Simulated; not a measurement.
# ZrSi2: other elements on the same sites, part 4 of 4

Aim: put other elements on the sites of ZrSi2 (Zr → Hf; Si → Ge, Zr → Hf), relax each crystal within the symmetry of the start, and see how size, gap and stability follow.

DFT PBEsol, scalar-relativistic, plane waves, PAW. Earlier steps stand in the parts before.

### 8 The relaxation (HfGe2)

input.yaml reads:

```yaml
crystal:
  lattice:
    - [1.9012654813, -7.340884625, 0.0]
    - [1.9012654813, 7.340884625, 0.0]
    - [0.0, 0.0, 3.7360885008]
  atoms:
    - { symbol: Hf, position: [0.8959123844, 0.1040876156, 0.75] }
    - { symbol: Hf, position: [0.1040876156, 0.8959123844, 0.25] }
    - { symbol: Ge, position: [0.5613365952, 0.4386634048, 0.75] }
    - { symbol: Ge, position: [0.4386634048, 0.5613365952, 0.25] }
    - { symbol: Ge, position: [0.2497893309, 0.7502106691, 0.75] }
    - { symbol: Ge, position: [0.7502106691, 0.2497893309, 0.25] }
basis:
  ecutwfc: 420
kpoints:
  mp_grid: { grid: [10, 10, 10] }
hamiltonian:
  xc: pbesol
scf:
  occupations: { method: gaussian, width: 0.1 }
output:
  forces: true
  stress: true
  eigenvalues: true
  write_density: true
  write_potential: true
  elf: true
  volumetric_format: npy
relax:
  adjacent_minimum: "off"
  f_tol: 0.01
  max_steps: 60
  cell: { stress_tol: 0.1 }
```

Run with:

```sh
dft run input.yaml --threads 1 --pin off --max-ram 2560MiB --backend cpu --events-out ev --progress --plain --runs-dir out
```

Standard output:

```text
Warning: RAYON_NUM_THREADS=1 ignored (pool sized by the plan → 1); use --threads N
Engine: dft, x86_64-unknown-linux-gnu
Pseudopotentials: kind: paw
Pseudopotential: Hf, paw, valence charge 26, recommended cutoff 420 eV (normal), Hf.paw
Pseudopotential: Ge, paw, valence charge 14, recommended cutoff 420 eV (normal), Ge.paw
Functional definition: PBEsol
  exchange = pbesol_x
  correlation = pbesol_c
Crystal: 6 atoms, lattice volume = 104.289 Å³
Basis set: ecut = 420 eV, 2035 PW (Γ), exchange–correlation on 108×108×50 points (8 copies of the dense FFT grid, shifted against one another)
Bands: 65, of which v1, the nominal top of the filled ones, is band 54 counted from 1 (53 counted from 0)
Symmetry: 8 space group operations
Space group: Cmcm (ITA 63), of the structure as read, at distance tolerance 4.7e-5 Å
k-points: 186 of 1000
Non-local potential: Hf, projectors of the file, l = 0: 3, l = 1: 2, l = 2: 2, l = 3: 3
Non-local potential: Ge, projectors of the file, l = 0: 2, l = 1: 2, l = 2: 3, l = 3: 1
PAW form: soft (Blöchl's): semilocal exchange-correlation on the pseudo side does not see the compensation charge
PAW frozen core: Hf, regenerated for the run's functional, and the local potential with it (the file was generated under x = pbe(κ = 0.804, μ = 0.2195149727645171), c = pbe(β = 0.06672455060314922))
PAW frozen core: Ge, regenerated for the run's functional, and the local potential with it (the file was generated under x = pbe(κ = 0.804, μ = 0.2195149727645171), c = pbe(β = 0.06672455060314922))
PAW one-centre angular grid: Hf, 590 points (default); XC on 64 Gauss nodes
PAW one-centre angular grid: Ge, 590 points (default); XC on 64 Gauss nodes
Initial density: superposition of atomic densities (neutral atoms: chi_scale 0, normalization atom), corrected by the library's trained network
Initial wavefunctions: pseudopotential atomic-orbital guess
Functional: x = pbesol(κ = 0.804, μ = 0.12345679012345678), c = pbesol(β = 0.046)
SCF iter   1: F=—  HF=-48213.422617 eV  |F-HF|=—  |Δ(HF+E_count)|=         —  Δρ=3.45e-3  dr2=2.36e-2  ethr=1.77e-3  ⟨swp⟩=5.7  Hψ=37283  notcnv=0  defer=41
preconditioner: auto → Kerker (q_TF=auto, 2.744 Å⁻¹)  [metal: Δε(μ)=0.004 eV  Ē_g=20.540 eV  σ=0.100 eV  W_gap=0.02  n_scr=44 (ndim 8)  ℏωp=37.1 eV  f_vac=0.000  D(μ)=1.82/eV (n_scr^D=10)]
SCF iter   2: F=—  HF=-48213.420257 eV  |F-HF|=—  |Δ(HF+E_count)|=   2.36e-3  Δρ=1.90e-3  dr2=8.46e-3  ethr=2.18e-5  ⟨swp⟩=2.1  Hψ=21729  notcnv=0  defer=44
SCF iter   3: F=—  HF=-48213.419725 eV  |F-HF|=—  |Δ(HF+E_count)|=   5.32e-4  Δρ=8.23e-4  dr2=2.02e-3  ethr=7.83e-6  ⟨swp⟩=2.0  Hψ=12100  notcnv=0  defer=44
SCF iter   4: F=—  HF=-48213.419468 eV  |F-HF|=—  |Δ(HF+E_count)|=   2.57e-4  Δρ=2.36e-4  dr2=1.69e-4  ethr=1.87e-6  ⟨swp⟩=2.0  Hψ=13215  notcnv=0  defer=44
SCF iter   5: F=—  HF=-48213.419438 eV  |F-HF|=—  |Δ(HF+E_count)|=   3.03e-5  Δρ=4.95e-5  dr2=7.13e-6  ethr=1.57e-7  ⟨swp⟩=2.0  Hψ=12976  notcnv=0  defer=44
SCF iter   6: F=—  HF=-48213.419251 eV  |F-HF|=—  |Δ(HF+E_count)|=   1.86e-4  Δρ=4.87e-5  dr2=4.13e-6  ethr=6.60e-9  ⟨swp⟩=2.0  Hψ=21512  notcnv=0  defer=44
SCF iter   7: F=—  HF=-48213.419250 eV  |F-HF|=—  |Δ(HF+E_count)|=   1.63e-6  Δρ=1.54e-5  dr2=5.12e-7  ethr=3.82e-9  ⟨swp⟩=2.0  Hψ=21137  notcnv=0  defer=44
SCF iter   8: F=-48213.419249 eV  HF=-48213.419249 eV  |F-HF|=7.54e-8  |Δ(HF+E_count)|=   3.58e-7  Δρ=7.15e-6  dr2=7.17e-8  ethr=9.26e-11  ⟨swp⟩=12.1  Hψ=94981  notcnv=0
SCF 1 converged in 8 iterations: F = -48213.419249 eV  dr2 = 7.17e-8
relax step   1: F+E_penalty+E_count = -48213.41924925 eV  Δ(F+E_penalty+E_count) = +0.000e0 eV  max|allowed force component| = 6.010e-2 eV/Å  Δτ_max = 0.0000 Å  P = +0.150 GPa  Ω = 104.289 Å³  (8 SCF iters, dr2 threshold 1.00e-7 eV, accepted)
Crystal: 6 atoms, lattice volume = 104.883 Å³
Basis set: ecut = 420 eV, 2051 PW (Γ), exchange–correlation on 108×108×50 points (8 copies of the dense FFT grid, shifted against one another)
Initial density: handed on by an earlier stage of this run
Initial wavefunctions: those handed on with the density
iter 1 solved again at ethr=2.99e-5 eV; its pass at ethr=3.10e-3 eV (dr2=3.23e-2 eV) is discarded
SCF iter   1: F=—  HF=-48213.425280 eV  |F-HF|=—  |Δ(HF+E_count)|=         —  Δρ=2.59e-3  dr2=3.19e-2  ethr=2.99e-5  ⟨swp⟩=1.4  Hψ=50366  notcnv=0
preconditioner: auto → Kerker (q_TF=auto, 2.742 Å⁻¹)  [metal: Δε(μ)=0.008 eV  Ē_g=20.573 eV  σ=0.100 eV  W_gap=0.05  n_scr=44 (ndim 8)  ℏωp=37.0 eV  f_vac=0.000  D(μ)=1.88/eV (n_scr^D=10)]
SCF iter   2: F=—  HF=-48213.422270 eV  |F-HF|=—  |Δ(HF+E_count)|=   3.01e-3  Δρ=1.61e-3  dr2=1.55e-2  ethr=2.96e-5  ⟨swp⟩=1.0  Hψ=12092  notcnv=0
SCF iter   3: F=—  HF=-48213.419580 eV  |F-HF|=—  |Δ(HF+E_count)|=   2.69e-3  Δρ=4.82e-4  dr2=8.08e-4  ethr=1.43e-5  ⟨swp⟩=2.0  Hψ=13445  notcnv=0
SCF iter   4: F=—  HF=-48213.419387 eV  |F-HF|=—  |Δ(HF+E_count)|=   1.92e-4  Δρ=2.92e-4  dr2=1.66e-4  ethr=7.48e-7  ⟨swp⟩=2.0  Hψ=20015  notcnv=0
SCF iter   5: F=—  HF=-48213.419140 eV  |F-HF|=—  |Δ(HF+E_count)|=   2.47e-4  Δρ=1.21e-4  dr2=1.71e-5  ethr=1.53e-7  ⟨swp⟩=2.0  Hψ=20831  notcnv=0
SCF iter   6: F=—  HF=-48213.419134 eV  |F-HF|=—  |Δ(HF+E_count)|=   5.53e-6  Δρ=5.68e-5  dr2=3.84e-6  ethr=1.59e-8  ⟨swp⟩=2.1  Hψ=19991  notcnv=0
SCF iter   7: F=-48213.419134 eV  HF=-48213.419134 eV  |F-HF|=2.74e-7  |Δ(HF+E_count)|=   5.05e-7  Δρ=1.88e-5  dr2=5.40e-7  ethr=5.56e-10  ⟨swp⟩=7.2  Hψ=92437  notcnv=0
the search or the solves at the SCF's close seem to have found levels that the self-consistency loop had missed (the run counts 1). By its estimate they hold under 1e-12 electrons; where the run keeps them, the occupations were computed again with them
SCF 2 converged in 7 iterations: F = -48213.419134 eV  dr2 = 5.40e-7
relax step   2: F+E_penalty+E_count = -48213.41913353 eV  Δ(F+E_penalty+E_count) = +1.157e-4 eV  max|allowed force component| = 6.591e-2 eV/Å  Δτ_max = 0.0178 Å  P = -0.449 GPa  Ω = 104.883 Å³  energy of the carried Pulay correction = -1.396e-4 eV  (7 SCF iters, dr2 threshold 6.00e-7 eV, accepted)
Crystal: 6 atoms, lattice volume = 104.470 Å³
Basis set: ecut = 420 eV, 2043 PW (Γ), exchange–correlation on 108×108×50 points (8 copies of the dense FFT grid, shifted against one another)
iter 1 solved again at ethr=1.05e-5 eV; its pass at ethr=3.10e-3 eV (dr2=1.13e-2 eV) is discarded
SCF iter   1: F=—  HF=-48213.424223 eV  |F-HF|=—  |Δ(HF+E_count)|=         —  Δρ=1.45e-3  dr2=1.15e-2  ethr=1.05e-5  ⟨swp⟩=2.9  Hψ=48820  notcnv=0
preconditioner: auto → Kerker (q_TF=auto, 2.743 Å⁻¹)  [metal: Δε(μ)=0.002 eV  Ē_g=20.567 eV  σ=0.100 eV  W_gap=0.01  n_scr=44 (ndim 8)  ℏωp=37.0 eV  f_vac=0.000  D(μ)=1.89/eV (n_scr^D=10)]
SCF iter   2: F=—  HF=-48213.423196 eV  |F-HF|=—  |Δ(HF+E_count)|=   1.03e-3  Δρ=8.82e-4  dr2=5.39e-3  ethr=1.05e-5  ⟨swp⟩=1.0  Hψ=12092  notcnv=0
SCF iter   3: F=—  HF=-48213.422339 eV  |F-HF|=—  |Δ(HF+E_count)|=   8.57e-4  Δρ=3.10e-4  dr2=3.61e-4  ethr=4.99e-6  ⟨swp⟩=2.0  Hψ=13382  notcnv=0
SCF iter   4: F=—  HF=-48213.422046 eV  |F-HF|=—  |Δ(HF+E_count)|=   2.93e-4  Δρ=1.82e-4  dr2=8.38e-5  ethr=3.34e-7  ⟨swp⟩=2.0  Hψ=19907  notcnv=0
SCF iter   5: F=—  HF=-48213.422024 eV  |F-HF|=—  |Δ(HF+E_count)|=   2.22e-5  Δρ=7.81e-5  dr2=5.89e-6  ethr=7.76e-8  ⟨swp⟩=2.0  Hψ=16913  notcnv=0
SCF iter   6: F=—  HF=-48213.422022 eV  |F-HF|=—  |Δ(HF+E_count)|=   2.59e-6  Δρ=3.63e-5  dr2=1.29e-6  ethr=5.46e-9  ⟨swp⟩=2.0  Hψ=19727  notcnv=0
SCF iter   7: F=-48213.422021 eV  HF=-48213.422021 eV  |F-HF|=2.04e-7  |Δ(HF+E_count)|=   8.30e-8  Δρ=1.21e-5  dr2=3.15e-7  ethr=5.56e-10  ⟨swp⟩=9.8  Hψ=100226  notcnv=0
SCF 3 converged in 7 iterations: F = -48213.422021 eV  dr2 = 3.15e-7
  Residual-converged pass: ⟨swp⟩=1.0  Hψ=12838  notcnv=0  max |occ|·‖R‖ = 7.1e-9 eV (tolerance 1.0e-8 eV)  dr2=3.15e-7  dr2_onsite=7.05e-8  max |Δocc| = 2.9e-10
relax step   3: F+E_penalty+E_count = -48213.42202128 eV  Δ(F+E_penalty+E_count) = -2.888e-3 eV  max|allowed force component| = 2.998e-3 eV/Å  Δτ_max = 0.0104 Å  P = -0.023 GPa  Ω = 104.470 Å³  energy of the carried Pulay correction = -4.257e-5 eV  (7 SCF iters, dr2 threshold 6.00e-7 eV, accepted)
Basis set: ecut = 420 eV, 2043 PW (Γ), exchange–correlation on 108×108×54 points (8 copies of the dense FFT grid, shifted against one another)
Initial wavefunctions: pseudopotential atomic-orbital guess (no wavefunctions were taken with the density)
iter 1 solved again at ethr=1.70e-8 eV; its pass at ethr=3.10e-3 eV (dr2=1.83e-5 eV) is discarded
SCF iter   1: F=—  HF=-48213.421995 eV  |F-HF|=—  |Δ(HF+E_count)|=         —  Δρ=5.91e-4  dr2=7.87e-6  ethr=1.70e-8  ⟨swp⟩=3.2  Hψ=71501  notcnv=0
preconditioner: auto → Kerker (q_TF=auto, 2.743 Å⁻¹)  [metal: Δε(μ)=0.011 eV  Ē_g=20.574 eV  σ=0.100 eV  W_gap=0.06  n_scr=44 (ndim 8)  ℏωp=37.0 eV  f_vac=0.000  D(μ)=1.88/eV (n_scr^D=10)]
SCF iter   2: F=—  HF=-48213.422030 eV  |F-HF|=—  |Δ(HF+E_count)|=   3.50e-5  Δρ=3.01e-4  dr2=2.13e-6  ethr=7.28e-9  ⟨swp⟩=1.0  Hψ=12090  notcnv=0
SCF iter   3: F=—  HF=-48213.422062 eV  |F-HF|=—  |Δ(HF+E_count)|=   3.21e-5  Δρ=4.31e-6  dr2=3.31e-8  ethr=1.97e-9  ⟨swp⟩=1.0  Hψ=12090  notcnv=0
SCF iter   4: F=—  HF=-48213.422062 eV  |F-HF|=—  |Δ(HF+E_count)|=   2.54e-8  Δρ=3.15e-6  dr2=2.49e-8  ethr=3.06e-11  ⟨swp⟩=2.0  Hψ=22125  notcnv=0
SCF iter   5: F=—  HF=-48213.422062 eV  |F-HF|=—  |Δ(HF+E_count)|=   2.38e-9  Δρ=1.04e-6  dr2=3.00e-9  ethr=2.30e-11  ⟨swp⟩=2.8  Hψ=22010  notcnv=0
SCF iter   6: F=—  HF=-48213.422062 eV  |F-HF|=—  |Δ(HF+E_count)|=  9.53e-10  Δρ=3.00e-7  dr2=3.18e-10  ethr=2.77e-12  ⟨swp⟩=2.0  Hψ=20667  notcnv=0
SCF iter   7: F=-48213.422062 eV  HF=-48213.422062 eV  |F-HF|=5.82e-11  |Δ(HF+E_count)|=  1.46e-10  Δρ=1.77e-7  dr2=8.56e-11  ethr=1.00e-12  ⟨swp⟩=5.7  Hψ=55874  notcnv=0
SCF 4 converged in 7 iterations: F = -48213.422062 eV  dr2 = 8.56e-11
relax step   4: F+E_penalty+E_count = -48213.42206158 eV  Δ(F+E_penalty+E_count) = -4.031e-5 eV  max|allowed force component| = 2.896e-3 eV/Å  Δτ_max = 0.0000 Å  P = -0.023 GPa  Ω = 104.470 Å³  stress off target by 4.18e-2 GPa  SCF on the basis re-selected at this cell (its energy is not comparable with the rows above)  (7 SCF iters)
basis re-selected at this cell: Δ(F+E_penalty+E_count) = -4.031e-5 eV, ΔP = +0.001 GPa vs the last step (what re-selecting the basis moved, of the pressure what is left beyond the Pulay correction that the steps carried, after the strain that the cell walked since its last selection, with what the two solves' SCF thresholds leave and, on support functions, any second-order correction that the steps lacked; it is no measure of the basis error at this ecutwfc). The dense FFT grid was sized anew with the basis: this SCF ran on 54×54×27 points, the steps before it on 54×54×25, so part of this shift can come from that change (see relax.cell in the input reference). This SCF's stress stands 4.18e-2 GPa from its target on what of the cell is left free (relax.cell.stress_tol is 1.00e-1 GPa) and its largest allowed force component is 2.90e-3 eV/Å (relax.f_tol is 1.00e-2 eV/Å): within both
SCF converged after 7 iterations
Free energy (F): -48213.422062 eV
Harris-Foulkes:  -48213.422062 eV  (|F-HF|=5.82e-11)
Internal energy: -48213.412646 eV  (E = F + TS)
E sigma→0 (E₀):  -48213.417354 eV
Entropy (-TS):   -0.009416 eV (-1.569 meV/atom)
Fermi energy:    17.028675 eV
--- Per-component energies (eV) ---
  E_band       = -238.945992
  E_kinetic    = 1300.956740
  E_local      = -18471.989162  (includes V_loc(G=0)·N_el)
  E_nonlocal   = -798.703726
  E_hartree    = 8466.927351
  E_xc         = -900.376316
  E_vxc        = -797.910139  (∫ρ·V_xc dr)
  E_paw        = -21526.995684  (= ΣΔE_a)
  E_vpaw       = 1594.844176  (= ΣTr[D̂ρ^β])
  E_aug_tail   = 0.001129  (compensation charges beyond the density's cutoff)
  E_ewald      = -16289.406907
  E_core_change = 6.173928  (= ΣΔE_core)
  E_smearing   = -0.009416  (= −TS)
  E_closure    = -0.000000  (closes the sum)
  Σ components = -48213.422062   (vs F -48213.422062, Δ=0.00e0)
--- Forces (eV/Å), atoms counted from 1 ---
  atom   1  Hf     0.00000000     0.00127038     0.00000000
  atom   2  Hf     0.00000000    -0.00127038     0.00000000
  atom   3  Ge     0.00000000    -0.00289618     0.00000000
  atom   4  Ge     0.00000000     0.00289618     0.00000000
  atom   5  Ge     0.00000000    -0.00099897     0.00000000
  atom   6  Ge     0.00000000     0.00099897     0.00000000
  max |Σ_I F_I| component: 8.67e-19 eV/Å
--- Stress (GPa, compression-positive) ---
       -0.011973       0.000000       0.000000
        0.000000      -0.014339       0.000000
        0.000000       0.000000      -0.041839
  P = ⅓ Tr σ = -0.0227 GPa (-0.227 kbar)
--- Band table (eV; the first three rows and the last of 186) ---
  k-point 0: bands = ["-45.2918", "-45.2883", "-14.0571", "-14.0078", "-13.9952", "-13.9733", "-13.9596", "-13.9489", "-7.8833", "-7.8473", "-7.8321", "-7.7544", "-7.7505", "-7.7493", "-7.7338", "-7.6988", "-7.6921", "-7.6768", "-7.6550", "-7.6502", "-7.6444", "-7.6322", "-7.6272", "-7.5643", "-7.5497", "-7.5486", "-7.5065", "-7.4729", "3.8194", "4.6938", "4.7023", "4.7048", "4.7075", "4.7075", "4.7088", "4.7109", "4.7130", "4.7133", "4.7154", "4.7171", "4.7200", "4.7247", "4.7272", "5.8344", "7.8271", "12.5868", "14.0012", "14.0150", "14.0479", "14.0771", "14.6659", "14.8248", "14.8450", "16.7991", "18.4856", "18.7534", "18.8381", "18.9429", "19.1039", "19.1892", "19.3706", "19.5586", "20.8563", "21.0435", "21.0975"]
  k-point 1: bands = ["-45.2915", "-45.2882", "-14.0549", "-14.0073", "-13.9953", "-13.9854", "-13.9579", "-13.9578", "-7.8799", "-7.8389", "-7.8283", "-7.7552", "-7.7527", "-7.7441", "-7.7323", "-7.6987", "-7.6956", "-7.6745", "-7.6544", "-7.6453", "-7.6439", "-7.6302", "-7.6264", "-7.5680", "-7.5520", "-7.5507", "-7.5094", "-7.4829", "3.9378", "4.6946", "4.7017", "4.7051", "4.7077", "4.7078", "4.7092", "4.7096", "4.7135", "4.7141", "4.7146", "4.7183", "4.7200", "4.7243", "4.7260", "5.9248", "7.9458", "11.8650", "13.1087", "14.0851", "14.1136", "14.5307", "14.6678", "14.8031", "15.2398", "17.2707", "17.6640", "18.2353", "18.3483", "18.7828", "19.1484", "19.7229", "19.9938", "20.0406", "20.9463", "21.2051", "21.5181"]
  k-point 2: bands = ["-45.2907", "-45.2879", "-14.0503", "-14.0116", "-14.0059", "-13.9958", "-13.9797", "-13.9590", "-7.8697", "-7.8174", "-7.8143", "-7.7593", "-7.7562", "-7.7301", "-7.7292", "-7.7063", "-7.6967", "-7.6694", "-7.6515", "-7.6427", "-7.6334", "-7.6242", "-7.6228", "-7.5789", "-7.5585", "-7.5566", "-7.5181", "-7.5115", "4.2861", "4.6976", "4.6996", "4.7050", "4.7072", "4.7080", "4.7093", "4.7093", "4.7132", "4.7155", "4.7166", "4.7201", "4.7204", "4.7233", "4.7249", "6.1957", "8.2642", "10.5906", "11.8605", "14.1118", "14.3078", "14.6634", "14.6864", "14.8951", "15.8280", "16.8057", "17.6107", "18.0092", "18.0727", "18.1426", "19.3721", "20.1678", "20.2928", "20.6212", "21.1725", "21.6177", "22.1931"]
  k-point 185: bands = ["-45.2879", "-45.2879", "-14.0754", "-14.0754", "-13.9997", "-13.9997", "-13.9826", "-13.9826", "-7.8093", "-7.8093", "-7.7628", "-7.7628", "-7.7451", "-7.7451", "-7.6709", "-7.6709", "-7.6674", "-7.6674", "-7.6502", "-7.6502", "-7.6425", "-7.6425", "-7.5926", "-7.5926", "-7.5903", "-7.5903", "-7.5709", "-7.5709", "4.6924", "4.6924", "4.7023", "4.7023", "4.7090", "4.7090", "4.7097", "4.7097", "4.7191", "4.7191", "4.7202", "4.7202", "4.7236", "4.7236", "6.9754", "6.9754", "7.3742", "7.3742", "12.7164", "12.7164", "13.8142", "13.8142", "14.6623", "14.6623", "16.3690", "16.3690", "16.8634", "16.8634", "19.4838", "19.4838", "19.7719", "19.7719", "20.5659", "20.5659", "21.2054", "21.2054", "23.1509"]
--- Relaxed structure (3 steps of the walk, 3 accepted, 1 SCFs on fresh bases) ---
  F+E_penalty+E_count = -48213.42206158 eV   max|allowed force component| = 2.896e-3 eV/Å   (the final SCF, on the basis selected at the relaxed cell)
  cell:  # Å, volume = 104.4698 Å³
    - [1.890574953721994, -7.373656117223774, 0.0]
    - [1.890574953721994, 7.373656117223774, 0.0]
    - [0.0, 0.0, 3.747000867845756]
  atoms:
    - { symbol: Hf, position: [0.895406295884714, 0.10459370411528601, 0.7499999999999999] }
    - { symbol: Hf, position: [0.10459370411528601, 0.895406295884714, 0.25] }
    - { symbol: Ge, position: [0.5610199438585628, 0.43898005614143704, 0.7499999999999999] }
    - { symbol: Ge, position: [0.43898005614143704, 0.5610199438585628, 0.25] }
    - { symbol: Ge, position: [0.2501869042226068, 0.7498130957773932, 0.7499999999999999] }
    - { symbol: Ge, position: [0.7498130957773932, 0.2501869042226068, 0.25] }
```

It took 2.7 min on 1 thread of Intel Xeon 6975P-C (Granite Rapids), shared host; peak memory 1.2 GiB.

Relaxation path:

| step | E - E(step 1) (eV/cell) | largest force component (eV/Å) | pressure (GPa) | volume (Å³) |
| --- | --- | --- | --- | --- |
| 1 | 0.0000 | 0.0601 | 0.15 | 104.29 |
| 2 | 0.0001 | 0.0659 | -0.45 | 104.88 |
| 3 | -0.0028 | 0.0030 | -0.02 | 104.47 |
| 4 | -0.0028 | 0.0029 | -0.02 | 104.47 |

Step 1 is the start. Step 4 repeats the geometry before it on a plane-wave basis chosen anew for that cell, so its energy need not be comparable with the rows above.

Lengths and angles in the start's conventional setting:

|  | before | after | change |
| --- | --- | --- | --- |
| a (Å) | 3.803 | 3.781 | -0.6 % |
| b (Å) | 14.682 | 14.747 | +0.4 % |
| c (Å) | 3.736 | 3.747 | +0.3 % |
| volume (Å³/atom) | 17.38 | 17.41 | +0.2 % |
| shortest distance (Å) | 2.595 | 2.598 | +0.1 % |
| space group (0.01 Å) | Cmcm | Cmcm | same |

The run keeps the 8 symmetry operations of the start, so it could not have lowered the symmetry.

Axes a, b and c in the maps are those of this run's conventional cell (a, b, c = 3.781, 14.747, 3.747 Å).

Density in a lattice plane of the grid's cell (edges 14.75 and 3.75 Å, at 0.000 of the third edge), which holds Hf and Ge.

Values in e/Å³, 6 rows by 12 columns:
```
 0.13 14.94  0.98  0.14  0.10  7.87  0.42  0.17  0.26 20.29  0.28  0.15
 0.13 14.93  0.98  0.15  0.10  7.92  0.42  0.17  0.26 20.47  0.28  0.15
 0.13  0.70  0.28  0.44  0.15  0.44  0.35  0.44  0.15  0.44  0.28  0.70
 0.13  0.15  0.28 20.47  0.26  0.17  0.42  7.92  0.10  0.15  0.98 14.93
 0.13  0.15  0.28 20.29  0.26  0.17  0.42  7.87  0.10  0.14  0.98 14.94
 0.13  0.71  0.28  0.51  0.15  0.46  0.35  0.46  0.15  0.51  0.28  0.71
```
Columns run along the first of these edges and rows up along the second, over one cell in 12 and 6 even steps from the bottom left corner. Atoms in the plane (fractional): Hf at (0.10, 0.75), Hf at (0.90, 0.25), Ge at (0.44, 0.75), Ge at (0.56, 0.25), Ge at (0.75, 0.75), Ge at (0.25, 0.25).

ELF in the same plane.

Values, 6 rows by 12 columns:
```
0.21 0.83 0.31 0.23 0.13 0.11 0.30 0.38 0.57 0.03 0.59 0.21
0.21 0.83 0.31 0.23 0.13 0.11 0.30 0.38 0.57 0.03 0.59 0.21
0.25 0.25 0.24 0.37 0.28 0.49 0.48 0.49 0.28 0.37 0.24 0.25
0.21 0.21 0.59 0.03 0.57 0.38 0.30 0.11 0.13 0.23 0.31 0.83
0.21 0.21 0.59 0.03 0.57 0.38 0.30 0.11 0.13 0.23 0.31 0.83
0.25 0.25 0.24 0.37 0.28 0.49 0.48 0.49 0.28 0.37 0.24 0.25
```
Columns run along the first of these edges and rows up along the second, over one cell in 12 and 6 even steps from the bottom left corner. Atoms in the plane (fractional): Hf at (0.10, 0.75), Hf at (0.90, 0.25), Ge at (0.44, 0.75), Ge at (0.56, 0.25), Ge at (0.75, 0.75), Ge at (0.25, 0.25).

Both are smooth fields of the valence electrons: close to the nuclei they are not physical.

Outside the cores ELF peaks at 0.62 on the Ge–Hf line, 1.2 Å from Ge; 0.61 beside Ge, off the lines to its neighbours, 1.2 Å from Ge; 0.52 on the Ge–Ge line, 1.3 Å from Ge.

### 9 Side by side

```tsv
swap	formula	volume (Å³/atom)	a (Å)	b (Å)	c (Å)	gap (eV)	space group	ΔH_f (eV/atom)
none	ZrSi2	16.31	7.511	7.511	3.657	metal	Cmcm (63)	-0.761
Zr → Hf	HfSi2	15.87	7.402	7.402	3.636	metal	Cmcm (63)	-0.665
Si → Ge, Zr → Hf	HfGe2	17.41	7.612	7.612	3.747	metal	Cmcm (63)	-0.565
```

Lengths are those of the computed cell. ΔH_f is taken against the elements in their standard states, computed with the same functional; temperature and zero-point motion are left out.

### 10 Outcome

The summary covers parts 1 to 4.

```
                quantity                                                value
         Zr → Hf (HfSi2)  15.87 Å³/atom, gap none (metal), ΔH_f -0.66 eV/atom
Si → Ge, Zr → Hf (HfGe2)  17.41 Å³/atom, gap none (metal), ΔH_f -0.57 eV/atom
```

What this shows: The volume per atom runs from -2.7 % (HfSi2) to +6.8 % (HfGe2) against the relaxed parent. All of them are metals at this level. ZrSi2 has the lowest formation energy in this structure (-0.76 eV/atom). A negative value alone does not show stability: other structures and competing compounds were not computed. Spin-orbit coupling is left out for Hf.
